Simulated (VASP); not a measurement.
# TmP under changes of volume

One of the cells (22.100 Å³/atom); the others are scaled copies at fixed shape and fractional positions:

```
Tm P
1.0
     0.00000    2.80630    2.80630
     2.80630    0.00000    2.80630
     2.80630    2.80630    0.00000
Tm P
1 1
Direct
  0.00000 0.00000 0.00000
  0.50000 0.50000 0.50000
```

The cell comes from a database or a generator and needn't be the stable form of this composition.

* Program: VASP 6.6.1
* Functional: PBE
* Potentials or basis: VASP PAW PBE potentials, release 64 (Tm, P)
* Cutoff: 520 eV
* k mesh: 8 × 8 × 8
* Occupations: fermi-dirac, width 0.05 eV
* Spin: collinear spin, ferromagnetic start
* Starting moments: [2.0, 0.0] μB

```csv
volume (Å³/atom),energy over the lowest point (meV/atom),pressure (GPa)
20.367,66.95,7.5
20.800,25.01,5.6
21.234,?,?
22.100,0.25,0.7
22.534,0.00,-1.4
22.967,3.23,-1.9
```

Question: What does the run at 21.234 Å³/atom give?

Answer: Energy over the lowest point 12.33 meV/atom; pressure 3.8 GPa.

The energies don't lie on one smooth curve, so no fit is given. The run at 20.367 Å³/atom lies farthest off, from a change of basis, grid or state.

Energies are extrapolated to zero smearing.

Caveats: the magnetic or orbital state may not be the lowest; without U or exact exchange the f levels are misplaced, which can close gaps and shift moments and volumes.

Timing: 6 timed runs behind this (PBE equation of state; inputs of 2 atoms) needed 3 to 3.7 min of wall time each (median 3.4 min), on one MPI rank of Intel Xeon Platinum 8488C (Sapphire Rapids). Launch command: `mpirun -np 1 vasp_std > vasp.out`. The hosts were shared with other jobs, which can slow a run.
